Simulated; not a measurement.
## EuAl2Si2

The computed numbers are results of PBE, scalar-relativistic (collinear spin) in a plane-wave PAW code at 420 eV, Γ-centred 8×8×4 mesh, 0.05 eV Gaussian smearing; PAW files: the program's generated set soft_2.

```
CELL_PARAMETERS angstrom
4.19483 0.00000 0.00000
-2.09742 3.63283 0.00000
0.00000 0.00000 7.01038
ATOMIC_POSITIONS crystal
Eu 0.00000 0.00000 0.00000
Al 0.33333 0.66667 0.63369
Al 0.66667 0.33333 0.36631
Si 0.33333 0.66667 0.26514
Si 0.66667 0.33333 0.73486
```

The chain of runs began from a measured cell (COD), expanded in volume.

The geometry is fixed. Moments are started on Eu in several ways. q is the propagation vector of an order in a doubled cell, in units of this cell's reciprocal vectors; doubled cells take an equivalent mesh or are counted from a ferromagnetic run in the same cell, unless said otherwise. Energies count from the first row, the state in which the cell was relaxed.

The starts:
- ferromagnetic
- no spin polarisation
- antiparallel, q = (0, 0, 1/2)
- antiparallel, q = (0, 1/2, 0)
- antiparallel, q = (0, 1/2, 1/2)

(1) Which start ends lowest?

Answer:

(1) Lowest: ferromagnetic, though «antiparallel, q = (0, 0, 1/2)» lies within 1.0 meV/atom, too near to part.

| start | largest typed moment (μB) | ΔE (meV/atom) | gap on the mesh (eV) | P (GPa) | final spin moments (μB) |
| --- | --- | --- | --- | --- | --- |
| ferromagnetic | 7.00 | 0.0 | metal | 0.0 | Eu 6.67 |
| no spin polarisation | 0.00 | 1390.8 | metal | -2.3 | none |
| antiparallel, q = (0, 0, 1/2) | 7.00 | 1.0 | metal | 0.0 | Eu 6.68, -6.68 |
| antiparallel, q = (0, 1/2, 0) | 7.00 | 3.1 | metal | 0.0 | Eu 6.67, -6.67 |
| antiparallel, q = (0, 1/2, 1/2) | 7.00 | 3.7 | metal | 0.1 | Eu 6.66, -6.66 |

The program noted a lower state or an instability beside: antiparallel, q = (0, 1/2, 0); antiparallel, q = (0, 1/2, 1/2). The lower rows of the table may be what it saw.

The atoms aren't at rest in: no spin polarisation (forces up to 0.23 eV/Å), so relaxing would lower that row.

The row without spin polarisation prices the pairing of the open shell's electrons, not a magnetic ordering energy.

Only orders that fit these small cells were tried, so the real crystal's order may be another.

Without a U the 4f levels of Eu lie too near the Fermi level, so their share of the states there, and what hangs on it, is overstated. Scalar-relativistic only: spin–orbit splittings of the heavy atoms' levels are missing. Site moments are of spin, integrated over atomic spheres.

A lower state of the open shells can't be excluded.

Timing: 7 of the runs behind this (inputs of 5 to 10 atoms) took 2.8 to 53 s of wall time each (median 16 s), on 4 threads of Arm Neoverse V2. Among them: PBE single point (5 runs, 5 to 10 atoms), 2.8 to 53 s each; PBE cell relaxation (5 atoms), 18 s. Launch command: `dft run input.yaml --threads 4 --pin off --max-ram 7168MiB --backend cpu --events-out ev --progress --plain --runs-dir out`. The times give a sense of scale, and aren't a controlled comparison. The hosts were shared, so the times are rough. The program was a development build.
